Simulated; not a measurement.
Start of a relaxation, (100) slab as cut from the bulk (NbAs2, C2/m (No. 12), (1 0 0) face):

```xyz
18
Lattice="3.4107 0.0000 0.0000 0.0000 7.8682 0.0000 0.0000 0.0000 25.7697" Properties=species:S:1:pos:R:3 pbc="T T T"
As    0.0625    0.3383    7.5000
As    1.7679    5.1210    7.8832
Nb    1.7679    2.4323    8.0092
Nb    0.0625    6.3556    9.5411
As    0.0625    3.6669    9.6671
As    1.7679    0.5814   10.0503
As    1.7679    5.8903   11.6097
As    0.0625    2.8048   11.9929
Nb    0.0625    0.1162   12.1189
Nb    1.7679    4.0394   13.6508
As    1.7679    1.3508   13.7768
As    0.0625    6.1334   14.1600
As    0.0625    3.5742   15.7193
As    1.7679    0.4887   16.1026
Nb    1.7679    5.6682   16.2285
Nb    0.0625    1.7233   17.7605
As    0.0625    6.9028   17.8864
As    1.7679    3.8173   18.2697
```

Theory: DFT PBE, scalar-relativistic, plane waves, PAW. Plane waves to 420 eV, a k mesh through Γ of 10×5×1 on the computed 18-atom cell and Gaussian smearing (0.10 eV); no spin polarisation. A dipole correction removes the field between periodic images along c.

All atoms are free. The cell is fixed. Force threshold 0.02 eV/Å.

| step | E − E_final (eV) | largest force (eV/Å) |
| --- | --- | --- |
| 1 | 0.445 | 1.211 |
| 2 | 0.103 | 0.743 |
| 3 | 0.003 | 0.097 |
| 4 | 0.001 | 0.031 |
| 5 | 0.000 | 0.020 |
| 6 | 0.000 | 0.005 |

Problem. What is the final structure?

Solution.
```xyz
18
Lattice="3.4107 0.0000 0.0000 0.0000 7.8682 0.0000 0.0000 0.0000 25.7697" Properties=species:S:1:pos:R:3 pbc="T T T"
As    0.0625    0.4840    7.5571
As    1.7679    5.0641    7.8582
Nb    1.7679    2.3565    8.0826
Nb    0.0625    6.3473    9.5153
As    0.0625    3.6815    9.6114
As    1.7679    0.5436   10.0246
As    1.7679    5.8787   11.5959
As    0.0625    2.7993   12.0167
Nb    0.0625    0.1007   12.1203
Nb    1.7679    4.0549   13.6493
As    1.7679    1.3563   13.7530
As    0.0625    6.1451   14.1738
As    0.0625    3.6120   15.7450
As    1.7679    0.4741   16.1583
Nb    1.7679    5.6765   16.2544
Nb    0.0625    1.7992   17.6871
As    0.0625    6.9597   17.9115
As    1.7679    3.6716   18.2126
```

Cost: 1 run of about 28 core-minutes, on Arm Neoverse V2 (shared hosts).